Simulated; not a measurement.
A run of the program is set up as follows.

Contents of input.yaml:

```yaml
crystal:
  lattice:
    - [0.0, 3.218, 3.218]
    - [3.218, 0.0, 3.218]
    - [3.218, 3.218, 0.0]
  atoms:
    - { symbol: La, position: [0.0, 0.0, 0.0] }
    - { symbol: Te, position: [0.5, 0.5, 0.5] }
kpoints:
  mp_grid: { grid: [5, 5, 5] }
scf:
  occupations: { method: fermi_dirac, width: 0.05 }
hamiltonian:
  xc: pbesol
  pseudopotentials: { kind: all_electron, lapw: { basis_error: 0.001 } }
output: {}
phonons:
  method: fd
  supercell: [1, 1, 1]
```

Potentials or basis: all-electron LAPW, scalar-relativistic.

Run with:

```sh
$ dft run input.yaml --threads 2 --pin off --max-ram 6144MiB --backend cpu --events-out ev --progress --plain --runs-dir out
```

**Question.** Estimate the highest phonon frequency at Γ.

**Answer.** 152 cm⁻¹.

**Question.** What does it give for the band gap on the k mesh?

**Answer.** None (metal or under the smearing width).

Phonon frequencies in cm⁻¹ (negative: imaginary):
```csv
q point,frequencies
"(0.000, 0.000, 0.000)",0 0 0 152 152 152
```

Caveat: a metal's response needs a denser mesh. The run has no spin-orbit coupling, so splittings on La, Te are missing.

The PBEsol phonon run behind this took 11 s of wall time on 2 threads of Intel Xeon Platinum 8124M (Skylake/Cascade Lake), with a peak memory of 0.35 GiB. The host was shared with other jobs. The program was a development build.
